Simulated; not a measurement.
Zr2O (Pn-3m), a sublattice moved along a line

All numbers below come from DFT PBEsol, scalar-relativistic, plane waves, PAW. The runs took a 420 eV cutoff, a Γ-centred 10×10×10 mesh and Gaussian smearing (0.15 eV). No spin polarisation. Energies are free energies at this smearing, counted from the undisturbed cell; pressure is positive in compression.

Zero of the scan (relaxed at this level; it needn't be the usual structure):

```
Zr O
1.0
     4.80029    0.00000    0.00000
     0.00000    4.80029    0.00000
     0.00000    0.00000    4.80029
Zr O
4 2
Cartesian
  1.2001 1.2001 3.6002
  3.6002 1.2001 1.2001
  1.2001 3.6002 1.2001
  3.6002 3.6002 3.6002
  0.0000 0.0000 0.0000
  2.4001 2.4001 2.4001
```

Every Zr atom is moved by x along the Cartesian unit vector (-0.577, -0.577, 0.577); the cell and all other atoms stay fixed. The cell is metallic on the mesh throughout.

Question: Over the sampled range (-0.2000 to 0.1750), is the undisturbed cell the lowest point?

Answer: Yes, every other sampled point lies higher.

The scan:

| x (Å) | ΔE (meV/cell) |
| --- | --- |
| -0.2000 | 332.3 |
| -0.1000 | 75.8 |
| 0.0000 | 0.0 |
| 0.0250 | 4.6 |
| 0.0500 | 18.5 |
| 0.0750 | 42.0 |
| 0.1250 | 120.5 |
| 0.1500 | 177.3 |
| 0.1750 | 247.4 |

Cost: 9 runs of about 5.3 core-minutes in all, on Intel Xeon Processor @ 2.70GHz (shared hosts).